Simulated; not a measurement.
Put PtS in Fm-3m (No. 225): Pt on 4a; S on 4b. A trial structure of PtS was built thus: species swapped into a database cell of WN, with Pt on the W sites and S on the N sites.

Level of theory: DFT PBE, scalar-relativistic, plane waves, PAW. Cutoff 420 eV, Γ-centred mesh, Gaussian smearing, no spin polarisation.

Formation energies are uncorrected and refer to the elements' standard structures at the same level.

Problem. Which cell and coordinates does it relax to?

Solution.

Space group Fm-3m (No. 225). a = 5.050 Å, b = 5.050 Å, c = 5.050 Å, α = 90.00°, β = 90.00°, γ = 90.00°
| atom | site | symmetry | x | y | z |
| --- | --- | --- | --- | --- | --- |
| Pt | 4a | m-3m | 0.0000 | 0.0000 | 0.0000 |
| S | 4b | m-3m | 0.5000 | 0.0000 | 0.0000 |

It has the rock salt type. Pt has 6 S at 2.53 Å; S is surrounded by 6 Pt at 2.53 Å.

Problem. Where does its energy lie, and is it a metal?

Solution. The formation energy is +0.04 eV/atom. The gap on the 18×18×18 mesh of the 2-atom cell is 0 eV (a metal). It can't be a ground state, since the elements alone are lower.

The last run used Gaussian smearing of 0.10 eV. Spin–orbit coupling, which can matter for Pt, is left out. The reference form of S is held partly by dispersion forces, which this level lacks. Symmetry constrained the relaxation, so the result can be a saddle point. Another cell of PtS relaxed alike, in P4_2/mmc (a Materials Project cell), lies 0.48 eV/atom lower, so this cell isn't the stable form at this level.

Wall-clock times, where recorded: PBE single point (3 runs, 2 atoms), 0.6 to 1.6 s each; PBE cell relaxation (2 runs, 2 to 4 atoms), 13 to 34 s each. They ran on one thread of Arm Neoverse V2. Launch command: `dft run input.yaml --threads 1 --pin off --max-ram 2560MiB --backend cpu --events-out ev --progress --plain --runs-dir out`. Each time covers all that its run computed. The hosts were shared with other jobs. The program was a development build.
